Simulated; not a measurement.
HfOs, settings compared

The command:

```bash
dft run input.yaml --threads 1 --pin off --max-ram 2560MiB --backend cpu --events-out ev --progress --plain --runs-dir out
```

The input file (plane waves):

```yaml
crystal:
  lattice:
    - [3.213619, 0.0, 0.0]
    - [0.0, 3.213619, 0.0]
    - [0.0, 0.0, 3.213619]
  atoms:
    - { symbol: Os, position: [0.5, 0.5, 0.5] }
    - { symbol: Hf, position: [0.0, 0.0, 0.0] }
  symmetry: { tolerance: 0.0003 }
kpoints:
  mp_grid: { grid: [6, 6, 6], shift: [0, 0, 0] }
magnetization:
  spin_polarized: false
scf:
  occupations: { method: fermi_dirac }
hamiltonian:
  pseudopotentials: { kind: paw }
  xc: r2scan
basis:
  ecutwfc: 500
output:
  forces: true
  stress: true
  eigenvalues: true
```

Origin of the cell: a database entry, scaled a little.

The smearing width isn't typed, so it takes its default of 0.1 eV.

Output of this run (shortened):

```
SCF iter   1: F=—  HF=-27132.151797 eV  Δρ=1.10e-2  dr2=1.75e-2  dr2_τ=7.16e-2
SCF iter   2: F=—  HF=-27132.184947 eV  Δρ=6.34e-3  dr2=5.10e-3  dr2_τ=1.81e-3
SCF iter   3: F=—  HF=-27132.184172 eV  Δρ=4.44e-3  dr2=1.73e-3  dr2_τ=2.62e-4
SCF iter   4: F=—  HF=-27132.185108 eV  Δρ=4.86e-4  dr2=2.59e-5  dr2_τ=1.63e-5
SCF iter   5: F=—  HF=-27132.185126 eV  Δρ=1.24e-4  dr2=2.65e-6  dr2_τ=3.72e-7
SCF iter   6: F=—  HF=-27132.185128 eV  Δρ=2.06e-5  dr2=1.56e-7  dr2_τ=2.42e-8
SCF iter   7: F=-27132.185128 eV  HF=-27132.185128 eV  Δρ=1.18e-5  dr2=3.18e-8  dr2_τ=2.92e-9
SCF 1 converged in 7 iterations: F = -27132.185128 eV  dr2 = 3.18e-8
SCF converged after 7 iterations
Free energy (F): -27132.185128 eV
Harris-Foulkes:  -27132.185128 eV  (|F-HF|=2.85e-8)
Internal energy: -27132.175256 eV  (E = F + TS)
E sigma→0 (E₀):  -27132.180192 eV
Entropy (-TS):   -0.009872 eV (-4.936 meV/atom)
Fermi energy:    24.517397 eV
--- Per-component energies (eV) ---
  E_band       = 38.994735
  E_kinetic    = 991.711358
  E_local      = -5521.878639  (includes V_loc(G=0)·N_el)
  E_nonlocal   = -1248.529211
  E_hartree    = 2597.521172
  E_xc         = -538.493987
  E_vxc        = -610.385608  (∫ρ·V_xc dr)
  E_paw        = -15993.164783  (= ΣΔE_a)
  E_vpaw       = 1200.129077  (= ΣTr[D̂ρ^β])
  E_aug_tail   = -0.000146  (compensation charges beyond the density's cutoff)
  E_vtau       = 32.897558  (kinetic-family band-sum trace: ∫τ·v_τ [+ j·A + Jᵃ·Aᵃ] dr)
  E_ewald      = -7419.277528
  E_core_change = -0.063491  (= ΣΔE_core)
  E_smearing   = -0.009872  (= −TS)
  Σ components = -27132.185128   (vs F -27132.185128, Δ=0.00e0)
--- Forces (eV/Å), atoms counted from 1 ---
  atom   1  Os     0.000000    -0.000000     0.000000
  atom   2  Hf    -0.000000     0.000000     0.000000
  max |Σ_I F_I| component: 0.0 eV/Å
--- Stress (GPa, compression-positive) ---
        7.623966      -0.000000       0.000000
        0.000000       7.623966       0.000000
        0.000000      -0.000000       7.623966
  P = ⅓ Tr σ = 7.6240 GPa (76.240 kbar)
```

The same input was run again with these changes:

1. `basis.ecutwfc` 500 → "600 eV"
2. `scf.n_extra_bands` default → 4; `scf.initial_density.chi_scale` default → 0.3
3. `hamiltonian.xc` r2scan → pbe; typed moments: none
4. `total_charge` default → -4; `scf.max_iter` default → 50

```json
{"run": "base", "end": "converged", "SCF iterations": "7", "P (GPa)": "7.62", "max force component (eV/Å)": "0.000", "moment (μB)": "–", "ΔE(σ→0) (meV/atom)": "0"}
{"run": "1", "end": "converged", "SCF iterations": "7", "P (GPa)": "7.64", "max force component (eV/Å)": "0.000", "moment (μB)": "–", "ΔE(σ→0) (meV/atom)": "-1.30"}
{"run": "2", "end": "converged", "SCF iterations": "10", "P (GPa)": "7.62", "max force component (eV/Å)": "0.000", "moment (μB)": "–", "ΔE(σ→0) (meV/atom)": "0.00"}
{"run": "3", "end": "converged", "SCF iterations": "7", "P (GPa)": "10.97", "max force component (eV/Å)": "0.000", "moment (μB)": "–", "ΔE(σ→0) (meV/atom)": "–"}
{"run": "4", "end": "converged", "SCF iterations": "12", "P (GPa)": "–", "max force component (eV/Å)": "0.000", "moment (μB)": "–", "ΔE(σ→0) (meV/atom)": "–"}
```

Energies are compared only where functional, datasets, charge and starting cell are the same.

Not properties of the system: run 4 (a charge that the system can't hold).

Caveats of the base run: no moments, though an odd count or open d shells may carry them; no spin-orbit coupling, though heavy elements are present; the k mesh is coarse if the cell is a metal.

Run 4: charged cell with a uniform background, whose pressure depends on convention.

Time of the base run: 2 s on 1 thread of Intel(R) Xeon(R) Platinum 8488C (Sapphire Rapids), on a shared host, peak memory 0.43 GiB, from the program's own first density.
